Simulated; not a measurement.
# NiSe: the cost of one run

Program: an electronic-structure code. Level of theory: DFT PBEsol+U (U_eff = 1 eV on Ni d), plane waves, PAW. These are calculated values, not measurements.

**1. Starting point**

Symmetry: P6_3/mmc, No. 194, hexagonal system. Conventional cell: a = 3.661 Å, b = 3.661 Å, c = 5.356 Å, α = 90.00°, β = 90.00°, γ = 120.00°. Ni (site symmetry -3m) is surrounded by 6 Se at 2.50 Å and 2 Ni at 2.68 Å. Around Se (site symmetry -6m2) lie 6 Ni at 2.50 Å.

Structure file:

```cif
data_structure
_symmetry_space_group_name_H-M 'P 1'
_symmetry_Int_Tables_number 1
_cell_length_a 3.6613
_cell_length_b 3.6613
_cell_length_c 5.3562
_cell_angle_alpha 90.000
_cell_angle_beta 90.000
_cell_angle_gamma 120.000
_cell_volume 62.18
loop_
_atom_site_label
_atom_site_type_symbol
_atom_site_fract_x
_atom_site_fract_y
_atom_site_fract_z
_atom_site_occupancy
Ni1 Ni 0.00000 0.00000 0.00000 1
Ni2 Ni 0.00000 0.00000 0.50000 1
Se1 Se 0.33333 0.66667 0.25000 1
Se2 Se 0.66667 0.33333 0.75000 1
```

Magnetic order typed: opposed in the cell.

**2. From atoms, symmetry kept, no search**

Contents of input.yaml:

```yaml
crystal:
  lattice:
    - [3.66130116, 0.0, 0.0]
    - [-1.83065058, 3.17077982, 0.0]
    - [0.0, 0.0, 5.35620095]
  atoms:
    - { symbol: Ni, position: [0.0, 0.0, 0.0], spin: 2.0 }
    - { symbol: Ni, position: [0.0, 0.0, 0.5], spin: -2.0 }
    - { symbol: Se, position: [0.3333333333, 0.6666666667, 0.25] }
    - { symbol: Se, position: [0.6666666667, 0.3333333333, 0.75] }
basis:
  ecutwfc: 420
  ecutrho_ratio: 4
kpoints:
  mp_grid: { grid: [6, 6, 4] }
hamiltonian:
  xc: pbesol
  hubbard:
    sites: [{ site: 0, l: d, u_eff: 1.0 }, { site: 1, l: d, u_eff: 1.0 }]
scf:
  occupations: { method: gaussian, width: 0.05 }
  lower_state_search: "off"
  max_iter: 150
output:
  forces: true
  stress: true
  eigenvalues: true
  populations: true
  hubbard: { sites: [{ site: 0, l: d }, { site: 1, l: d }] }
magnetization:
  spin_polarized: true
```

Run with:

```sh
$ dft run input.yaml --threads 2 --pin off --max-ram 3072MiB --backend cpu --events-out ev --progress --plain --runs-dir out
```

Q: Estimate wall time and peak memory on 2 threads of Arm Neoverse V2, shared host.

About 6.1 s, with a peak of 0.47 GiB.
